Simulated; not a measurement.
# HfGeS: properties at the relaxed cell

One table from this session's results is given with a row withheld; the runs are named, their logs left out.

Method: DFT PBEsol, scalar-relativistic, plane waves, PAW.

1 further run of the same task is left out (set aside as unsound or not needed). Runs told in other sessions of the task aren't counted.

## Starting point

It takes space group P4/nmm (No. 129, tetragonal). Conventional cell: a = 3.585 Å, b = 3.585 Å, c = 7.899 Å, α = 90.00°, β = 90.00°, γ = 90.00°. Hf (site symmetry 4mm) is surrounded by 5 S at 2.67 to 2.71 Å and 4 Ge at 2.82 Å. Ge (site symmetry -4m2) is surrounded by 4 Ge at 2.53 Å and 4 Hf at 2.82 Å. S (site symmetry 4mm) has 5 Hf at 2.67 to 2.71 Å in its first shell of neighbours.

Coordinates:

```cif
data_structure
_symmetry_space_group_name_H-M 'P 1'
_symmetry_Int_Tables_number 1
_cell_length_a 3.5848
_cell_length_b 3.5848
_cell_length_c 7.8989
_cell_angle_alpha 90.000
_cell_angle_beta 90.000
_cell_angle_gamma 90.000
_cell_volume 101.51
loop_
_atom_site_label
_atom_site_type_symbol
_atom_site_fract_x
_atom_site_fract_y
_atom_site_fract_z
_atom_site_occupancy
Hf1 Hf 0.00000 0.50000 0.27544 1
Hf2 Hf 0.50000 0.00000 0.72456 1
Ge1 Ge 0.00000 0.00000 0.00000 1
Ge2 Ge 0.50000 0.50000 0.00000 1
S1 S 0.00000 0.50000 0.61884 1
S2 S 0.50000 0.00000 0.38116 1
```

This cell was relaxed beforehand with the same method: volume 16.92 Å³/atom, gap on the mesh none (metal).

The first run:

input.yaml

```yaml
crystal:
  lattice:
    - [3.5485955905, 0.0, 0.0]
    - [0.0, 3.5485955905, 0.0]
    - [0.0, 0.0, 7.8190610397]
  atoms:
    - { symbol: Hf, position: [0.0, 0.5, 0.2754421362] }
    - { symbol: Hf, position: [0.5, 0.0, 0.7245578638] }
    - { symbol: Ge, position: [0.0, 0.0, 0.0] }
    - { symbol: Ge, position: [0.5, 0.5, 0.0] }
    - { symbol: S, position: [0.0, 0.5, 0.6188444676] }
    - { symbol: S, position: [0.5, 0.0, 0.3811555324] }
basis:
  ecutwfc: 420
kpoints:
  mp_grid: { grid: [10, 10, 6] }
hamiltonian:
  xc: pbesol
scf:
  occupations: { method: gaussian, width: 0.1 }
output:
  forces: true
  stress: true
  eigenvalues: true
relax:
  adjacent_minimum: "off"
  f_tol: 0.01
  max_steps: 30
  cell: { stress_tol: 0.1, fix: [volume] }
```

Run with:

```
> dft run input.yaml --threads 1 --pin off --max-ram 2560MiB --backend cpu --events-out ev --progress --plain --runs-dir out
```

Steps of the session up to this table: The cell scaled to 0.97 of its volume; Volume × 1.03; The cell scaled to 0.94 of its volume; Point at V/V0 = 1.06; Volume × 0.91; The cell scaled to 1.10 of its volume; Point at V/V0 = 0.88.

One of the session's tables, all rows but one given; the rest of the session is left out.

It belongs to the step «Equation of state». 

```
volume (Å³/atom)  energy above the lowest point (meV/atom)  pressure (GPa)
          14.888                                     130.3           23.04
          15.395                                      69.1           15.82
          15.903                                         ?               ?
          16.410                                       6.8            4.44
          16.918                                       0.0            0.00
          17.425                                       6.1           -3.77
          17.933                                      23.3           -6.99
          18.610                                      60.6          -10.53
```

Estimate the missing values for volume (Å³/atom) = 15.903.

Worked estimate for «energy above the lowest point (meV/atom)». A straight line through the neighbours (15.395, 69.1) and (16.410, 6.8) gives 69.1 + (6.8 − 69.1) × (15.903 − 15.395) / (16.410 − 15.395) = 37.9; a parabola fitted to 4 rows on both sides gives 28.8.

As computed: energy above the lowest point (meV/atom): 28.9; pressure (GPa): 9.67. In «energy above the lowest point (meV/atom)» the line misses by +9.0 and the parabola by -0.1.

Wall time of the runs with 6 atoms in the input, where recorded: PBEsol fixed-volume relaxation (7 runs), 87 s to 2 min each on one thread of Arm Neoverse V2; PBEsol cell relaxation, 4.5 min on one thread of Arm Neoverse V1. Each time covers all that its run computed. The hosts were shared, so the times are rough. The program was a development build.
